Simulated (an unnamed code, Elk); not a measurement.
# Response properties of RbCl (Fm-3m)

Conventional cell: a = 6.548 Å, b = 6.548 Å, c = 6.548 Å, α = 90.00°, β = 90.00°, γ = 90.00°. Around Rb (atom 1) lie 6 Cl at 3.27 Å. Cl (atom 2) is surrounded by 6 Rb at 3.27 Å.

The unnamed code runs use the cell relaxed by PAW under their functional, Elk runs the cell as listed.

**Question.** What are its gap and electron mass? (PBEsol, all-electron LAPW in the unnamed code, scalar-relativistic; a = 6.548 Å; k mesh 6×6×6, fixed occupations, basis error target 1 meV/atom)

**Answer.** Kohn-Sham band edges (the gap between refined extrema, the direct gap on the fine mesh): gap = 4.89 eV, least direct gap = 4.89 eV, electron conductivity mass = 0.416 mₑ, ε∞ without local fields (PAW) = 2.65.

**Question.** How far does TB-mBJ open the gap? (TB-mBJ, all-electron APW+lo in Elk 11.2.3 with local patches, scalar-relativistic; a = 6.548 Å; k mesh 12×12×12, Fermi-Dirac smearing of 0.027 eV, RKmax 7.5; semilocal: PBEsol on 12×12×12)

**Answer.** Kohn-Sham gaps on a k mesh: semilocal gap = 4.92 eV, TB-mBJ gap = 8.04 eV, c = 1.40.

**Question.** How stiff is it? (PBEsol, all-electron LAPW in the unnamed code, scalar-relativistic; a = 6.548 Å; k mesh 6×6×6, strains of ±0.005, fixed occupations, basis error target 0.5 meV/atom)

**Answer.** Elastic moduli (Hill averages, relaxed ions; θ_D from sound speeds over directions): B = 16.3 GPa, G = 8.4 GPa, C11 = 38.3 GPa, C44 = 5.1 GPa, ν = 0.281, θ_D = 167 K.

Keep in mind: no spin-orbit coupling on heavy atoms (band edges, TB-mBJ); semilocal gaps are low, and light masses and ε∞ follow the gap (band edges); the listed cell is idealised, measured hot or off later refinements (TB-mBJ); TB-mBJ has no energy functional, levels alone carry meaning (TB-mBJ).

Time and hardware (inputs of 2 atoms): wall time, on one thread of Arm Neoverse V1. PBEsol band structure in the unnamed code (2 runs), 31 to 51 s each; PBEsol elastic-constant run in the unnamed code, 62 s. The hosts were shared, and the unnamed code was a development build.
